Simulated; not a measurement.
A run of the program:

input.yaml

```yaml
crystal:
  lattice:
    - [-2.0490912874, 2.0490912874, 5.0413544481]
    - [2.0490912874, -2.0490912874, 5.0413544481]
    - [2.0490912874, 2.0490912874, -5.0413544481]
  atoms:
    - { symbol: Ce, position: [0.0, 0.0, 0.0], spin: 2.5 }
    - { symbol: Rh, position: [0.25, 0.75, 0.5], spin: 2.1 }
    - { symbol: Rh, position: [0.75, 0.25, 0.5], spin: 2.1 }
    - { symbol: Si, position: [0.37562258, 0.37562258, 0.0] }
    - { symbol: Si, position: [0.62437742, 0.62437742, 0.0] }
hamiltonian:
  xc: pbesol
  pseudopotentials: { kind: paw }
magnetization:
  spin_polarized: true
kpoints:
  mp_grid: { grid: [9, 9, 9] }
scf:
  occupations: { method: fermi_dirac, width: 0.05 }
output:
  forces: true
  stress: true
  eigenvalues: true
```

Potentials or basis: built-in PAW.

Launch:

```bash
$ dft run input.yaml --threads 2 --pin off --max-ram 5632MiB --backend cpu --events-out ev --progress --plain --runs-dir out
```

Hardware: 2 threads of AMD EPYC 7R43 64-Core Processor (Zen 3), on a shared host.

Estimate the wall time of this run.

It took 18 s on 2 threads of AMD EPYC 7R43 64-Core Processor (Zen 3), on a shared host, peak memory 0.73 GiB. Counts: scf iterations 13, plane waves 1677, k points 75, bands 37.
